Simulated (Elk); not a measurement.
**Band structure of K**

```
CELL_PARAMETERS angstrom
4.31044 0.00000 0.00000
0.00000 4.31044 0.00000
0.00000 0.00000 4.31044
ATOMIC_POSITIONS crystal
K 0.00000 0.00000 0.00000
```

Structure from Materials Project entry mp-998881 (possibly hypothetical), not relaxed further.

Level of theory: DFT, PBE, all-electron APW+lo, Dirac cores, scalar-relativistic bands with second-variational spin-orbit coupling (Elk 11.2.3 with local patches).

Numerical set-up: a Γ-centred 8×8×8 k mesh, Fermi–Dirac smearing of 0.0544 eV, R·Kmax = 8 on the mean sphere radius, lmax = 10, no spin polarisation; local orbitals for empty d or f shells were added to the species files; no run of a second program bears this one out, and levels, gaps and moments can depend on Elk's basis and start; second-variational spin–orbit splittings of p shells run somewhat low.

Points in fractions of the reciprocal vectors of this cell: Γ (0, 0, 0), X (0, 0.5, 0), M (0.5, 0.5, 0), R (0.5, 0.5, 0.5). The path joins them by straight lines in the order Γ–X–M–Γ–R–X–R–M; legs that retrace an earlier one aren't tabulated. Energies are in eV from the Fermi level.

(1) Metal or insulator at this level of theory?

(2) Tabulate bands 4 to 11, counted from the lowest band of the run, along the path.

## Answers

(1) No gap opens: metallic or semimetallic.

(2) 
| k (1/Å) | point | band 4 | band 5 | band 6 | band 7 | band 8 | band 9 | band 10 | band 11 |
| --- | --- | --- | --- | --- | --- | --- | --- | --- | --- |
| 0.00 | Γ | -15.99 | -15.72 | -15.72 | -15.72 | -15.72 | -2.07 | -2.07 | 2.86 |
| 0.24 |  | -15.99 | -15.74 | -15.74 | -15.72 | -15.72 | -1.82 | -1.82 | 2.54 |
| 0.49 |  | -16.01 | -15.76 | -15.76 | -15.72 | -15.72 | -1.09 | -1.09 | 1.41 |
| 0.73 | X | -16.02 | -15.77 | -15.77 | -15.71 | -15.71 | -0.07 | -0.07 | 0.16 |
| 0.91 |  | -16.02 | -15.77 | -15.77 | -15.72 | -15.72 | 0.08 | 0.08 | 0.24 |
| 1.09 |  | -16.03 | -15.78 | -15.78 | -15.73 | -15.73 | 0.48 | 0.48 | 0.54 |
| 1.28 |  | -16.03 | -15.79 | -15.79 | -15.73 | -15.73 | 0.85 | 0.85 | 1.23 |
| 1.46 | M | -16.04 | -15.80 | -15.80 | -15.73 | -15.73 | 1.12 | 1.12 | 2.04 |
| 1.72 |  | -16.03 | -15.79 | -15.79 | -15.73 | -15.73 | 0.26 | 0.26 | 1.79 |
| 1.97 |  | -16.01 | -15.76 | -15.76 | -15.73 | -15.73 | -0.96 | -0.96 | 2.43 |
| 2.23 |  | -15.99 | -15.73 | -15.73 | -15.72 | -15.72 | -1.79 | -1.79 | 2.72 |
| 2.49 | Γ | -15.99 | -15.72 | -15.72 | -15.72 | -15.72 | -2.07 | -2.07 | 2.86 |
| 2.74 |  | -15.99 | -15.73 | -15.73 | -15.73 | -15.73 | -1.80 | -1.80 | 2.81 |
| 2.99 |  | -16.01 | -15.75 | -15.75 | -15.74 | -15.74 | -1.00 | -1.00 | 2.71 |
| 3.25 |  | -16.03 | -15.77 | -15.77 | -15.76 | -15.76 | 0.19 | 0.19 | 2.58 |
| 3.50 |  | -16.04 | -15.78 | -15.78 | -15.78 | -15.78 | 1.51 | 1.51 | 2.38 |
| 3.75 | R | -16.05 | -15.79 | -15.79 | -15.79 | -15.79 | 2.27 | 2.27 | 2.27 |
| 3.96 |  | -16.05 | -15.79 | -15.79 | -15.78 | -15.78 | 1.81 | 1.81 | 2.17 |
| 4.16 |  | -16.04 | -15.78 | -15.78 | -15.76 | -15.76 | 1.12 | 1.12 | 1.53 |
| 4.37 |  | -16.03 | -15.78 | -15.78 | -15.74 | -15.74 | 0.59 | 0.59 | 0.71 |
| 4.58 |  | -16.02 | -15.77 | -15.77 | -15.72 | -15.72 | 0.13 | 0.13 | 0.26 |
| 4.78 | X | -16.02 | -15.77 | -15.77 | -15.71 | -15.71 | -0.07 | -0.07 | 0.16 |
| 5.81 | R | -16.05 | -15.79 | -15.79 | -15.79 | -15.79 | 2.27 | 2.27 | 2.27 |
| 6.06 |  | -16.05 | -15.79 | -15.79 | -15.77 | -15.77 | 1.83 | 1.83 | 2.22 |
| 6.30 |  | -16.04 | -15.79 | -15.79 | -15.75 | -15.75 | 1.31 | 1.31 | 2.14 |
| 6.54 | M | -16.04 | -15.80 | -15.80 | -15.73 | -15.73 | 1.12 | 1.12 | 2.04 |

Run time: the Elk run behind this took 42 s of wall time on one thread of Intel Xeon Platinum 8488C (Sapphire Rapids). Command: `OMP_NUM_THREADS=1 elk`. The host was shared with other jobs, which can slow a run.
